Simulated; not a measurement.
## Te₄Mo₃ stretched along one axis: stress

Cell: a measured structure from the Crystallography Open Database (COD), its atoms then relaxed with PBE in this cell.

```yaml
crystal:
  lattice:
    - [5.08950, 2.93842, 3.89133]
    - [-5.08950, 2.93842, 3.89133]
    - [0.00000, -5.87685, 3.89133]
  atoms:
    - { symbol: Te, position: [0.29278, 0.29278, 0.29278] }
    - { symbol: Te, position: [0.70722, 0.70722, 0.70722] }
    - { symbol: Te, position: [0.87596, 0.61823, 0.24749] }
    - { symbol: Te, position: [0.24749, 0.87596, 0.61823] }
    - { symbol: Te, position: [0.61823, 0.24749, 0.87596] }
    - { symbol: Te, position: [0.12404, 0.38177, 0.75251] }
    - { symbol: Te, position: [0.75251, 0.12404, 0.38177] }
    - { symbol: Te, position: [0.38177, 0.75251, 0.12404] }
    - { symbol: Mo, position: [0.95618, 0.25908, 0.08046] }
    - { symbol: Mo, position: [0.08046, 0.95618, 0.25908] }
    - { symbol: Mo, position: [0.25908, 0.08046, 0.95618] }
    - { symbol: Mo, position: [0.04382, 0.74092, 0.91954] }
    - { symbol: Mo, position: [0.91954, 0.04382, 0.74092] }
    - { symbol: Mo, position: [0.74092, 0.91954, 0.04382] }
```

Sites (sets of like atoms) are named by element and the number of their first atom in this list.

The numbers come from a DFT calculation (PBE, plane waves and PAW, scalar-relativistic, 420 eV cutoff, Γ-centred 5×5×5 k-points, Fermi–Dirac smearing 0.05 eV).

The cell is stretched along z (the third Cartesian axis of the run's cell), x and y held, and the ions relax again each time. Tension counts as positive.

```
strain along z (%)  stress along z (GPa)  stress along x (GPa)
                -3                  -4.2                  -3.6
                -2                  -3.6                  -3.1
                -1                  -3.0                  -2.6
                 0                  -2.3                  -2.2
                +1                     ?                     ?
                +2                  -1.2                  -1.5
                +3                  -0.6                  -1.2
```

Problem. Estimate the row at +1 % from the others.

Solution. stress along z (GPa): -1.7; stress along x (GPa): -1.8. Worked: parabolas through the other 6 rows give -1.7 and -1.8 GPa at +1 %. Their slopes at zero strain are 60 GPa (the stiffness along z) and 40 GPa (the coupling of z to x). They hold at this cell, where the calculated pressure is 2.3 GPa, and with no gap in the run.

All values belong to this cell and structure model.

Cost: 7 timed runs behind this (inputs of 14 atoms) took 20 to 36 s of wall time each (median 29 s), on 4 threads of Intel Xeon 6975P-C (Granite Rapids). Launch command: `dft run input.yaml --threads 4 --pin off --max-ram 8192MiB --backend cpu --events-out ev --progress --plain --runs-dir out`. The hosts were shared, and the program was a development build.
